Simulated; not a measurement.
Crystal: TiPd2.

```xyz
3
Lattice="-1.5462 1.7075 4.3256 1.5462 -1.7075 4.3256 1.5462 1.7075 -4.3256" Properties=species:S:1:pos:R:3 pbc="T T T"
Pd    0.0000    0.0000    2.9617
Pd    0.0000    0.0000    5.6895
Ti    0.0000    0.0000    0.0000
```

The cell comes from a database or a generator and needn't be the stable form of this composition.

Base run:

| Property | Result |
| --- | --- |
| Program | unnamed code |
| Functional | r2SCAN |
| Potentials or basis | all-electron LAPW, scalar-relativistic |
| Cutoff | 253 eV (chosen from the basis error) |
| Basis error allowed | 0.002 eV/atom |
| k mesh | 11 × 11 × 11 |
| Occupations | fermi-dirac, width 0.05 eV |
| Spin | no spin polarisation |

Its results: pressure -0.5 GPa; largest force 0.013 eV/Å.

Problem. The run is repeated on the same cell with these changes: functional from r2SCAN to LDA. What comes out?

Solution. Pressure -9.4 GPa; largest force 0.062 eV/Å.

Wall times with 3 atoms in the input: LDA band structure, 70 s; r2SCAN band structure, 82 s. They ran on 2 threads of Intel Xeon Platinum 8259CL (Skylake/Cascade Lake). This isn't a like-for-like benchmark. The hosts were shared with other jobs. The program was a development build.
